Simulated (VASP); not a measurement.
The system is FeSb2S4 (Berthierite).

```
CELL_PARAMETERS angstrom
11.40100 0.00000 0.00000
0.00000 3.75800 0.00000
0.00000 0.00000 14.14800
ATOMIC_POSITIONS crystal
Fe 0.31661 0.25000 0.66516
Fe 0.68339 0.75000 0.33484
Fe 0.81661 0.25000 0.83484
Fe 0.18339 0.75000 0.16516
Sb 0.14457 0.25000 0.93705
Sb 0.85543 0.75000 0.06295
Sb 0.64457 0.25000 0.56295
Sb 0.35543 0.75000 0.43705
Sb 0.03876 0.75000 0.61449
Sb 0.96124 0.25000 0.38551
Sb 0.53876 0.75000 0.88551
Sb 0.46124 0.25000 0.11449
S 0.19550 0.75000 0.72980
S 0.80450 0.25000 0.27020
S 0.69550 0.75000 0.77020
S 0.30450 0.25000 0.22980
S 0.42200 0.25000 0.81580
S 0.57800 0.75000 0.18420
S 0.92200 0.25000 0.68420
S 0.07800 0.75000 0.31580
S 0.22360 0.25000 0.50550
S 0.77640 0.75000 0.49450
S 0.72360 0.25000 0.99450
S 0.27640 0.75000 0.00550
S 0.45060 0.75000 0.59540
S 0.54940 0.25000 0.40460
S 0.95060 0.75000 0.90460
S 0.04940 0.25000 0.09540
```

Base run:

| Item | Value |
| --- | --- |
| Program | VASP 6.6.1 |
| Functional | PBEsol |
| Potentials or basis | VASP PAW PBE potentials, release 64 (Fe, Sb, S) |
| Cutoff | 520 eV |
| k mesh | 2 × 6 × 2 |
| Occupations | fermi-dirac, width 0.02 eV |
| Spin | collinear spin, ferromagnetic start |
| Starting moments | [4.0, 4.0, 4.0, 4.0, 0.0, 0.0, 0.0, 0.0, 0.0, 0.0, 0.0, 0.0, 0.0, 0.0, 0.0, 0.0, 0.0, 0.0, 0.0, 0.0, 0.0, 0.0, 0.0, 0.0, 0.0, 0.0, 0.0, 0.0] μB |

Its results: band gap on the k mesh none (metal or under the smearing width); pressure -1.7 GPa; largest force 0.751 eV/Å.

**Question.** The run is repeated on the same cell with these changes: spin from collinear spin, ferromagnetic start to no spin polarisation. What comes out?

**Answer.** Band gap on the k mesh 0.04 eV, indirect (least direct gap 0.20 eV); pressure -6.3 GPa; largest force 1.933 eV/Å.

Caveats: the PAW data sets were made with another functional, which shifts forces and pressure a little; spin-orbit coupling is left out, which moves the levels of the heavy elements (some runs).

A k mesh can miss the band edges.

Cost: of two timed runs behind this (inputs of 28 atoms), the shorter took 33 min of wall time and the longer 65 min, on one MPI rank of AMD EPYC 9R45 (Zen 5). Launch command: `mpirun -np 1 vasp_std > vasp.out`. The hosts were shared with other jobs.
